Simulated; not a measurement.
CdTe with a Te vacancy: Gradients around a point defect

Defect: a Te vacancy, cell charge +2, 53 atoms; a supercell of CdTe (zinc blende type, F-43m) built from a structure deposited in the COD, with the ions relaxed around the defect (PBE).

Space group F-43m (No. 216); a = 19.2300 Å.

| site | Wyckoff | site symmetry | x | y | z |
| --- | --- | --- | --- | --- | --- |
| Cd1 | 16e | .3m | 0.4010 | 0.0990 | 0.4010 |
| Cd3 | 24g | 2.mm | 0.7500 | 0.0818 | 0.7500 |
| Cd5 | 48h | ..m | 0.7539 | 0.9178 | 0.5822 |
| Cd14 | 4d | -43m | 0.7500 | 0.7500 | 0.7500 |
| Cd18 | 16e | .3m | 0.0851 | 0.5851 | 0.9149 |
| Te28 | 48h | ..m | 0.6671 | 0.9959 | 0.6671 |
| Te31 | 16e | .3m | 0.8329 | 0.8329 | 0.6671 |
| Te35 | 16e | .3m | 0.1677 | 0.6677 | 0.8323 |
| Te41 | 24f | 2.mm | 0.0000 | 0.6641 | 0.0000 |

One atom of each set is listed; the run and its k-mesh use a cell of 53 atoms with edges of 13.60, 13.60, 13.60 Å.

The vacancy sits at fractional position (0.5000, 0.0000, 0.5000).

Method: Kohn–Sham DFT, PBE, plane waves and PAW, scalar-relativistic, 420 eV cutoff, Γ-centred 2×2×2 k-points, Fermi–Dirac smearing 0.01 eV, cell charge +2.

V_zz is the principal component of the electric field gradient with the largest magnitude, and η = (V_xx − V_yy)/V_zz.

**Question.** What gradients do the nuclei at and around the defect feel?

**Answer.** The run is not spin-polarised.

```tsv
site	atoms alike	distance (Å)	V_zz (10²¹ V/m²)	η
Cd1	4	3.30	24.5	0.00
Te28	12	4.54	7.47	0.29
Cd5	12	5.37	-2.49	0.80
Te41	6	6.46	2.41	0.49
Cd3	6	6.98	0.86	0.66
Te31	4	7.85	0.21	0.00
Te35	4	7.85	-1.02	0.00
Cd18	4	8.31	-1.70	0.00
Cd14	1	8.33	0.00	–
```

In the pure host every site is cubic and has no gradient, so all of these come from the defect and its images.

The defect repeats with the cell of 53 atoms, so it feels its images. Cd3, Te31, Te35, Cd18 and Cd14 lie about as near to a second image as to the first, so V_zz and η there (zeros too) aren't those beside a lone defect. A uniform background compensates the cell's charge. Without spin–orbit coupling the gradients at and beside Te can be off by some per cent, at some sites by more. With a gap of 0.8 eV on this mesh, small gradients can still move by 0.1 × 10²¹ V/m² or more as the k-mesh gets denser.

Run time: the run behind this (53 atoms in its input) took 8 min of wall time on 4 threads of Arm Neoverse V2, with a peak memory of 6.1 GiB. Command: `dft run input.yaml --threads 4 --pin off --max-ram 10240MiB --backend cpu --events-out ev --progress --plain --runs-dir out`. The machine was shared with other jobs. The program was a development build.
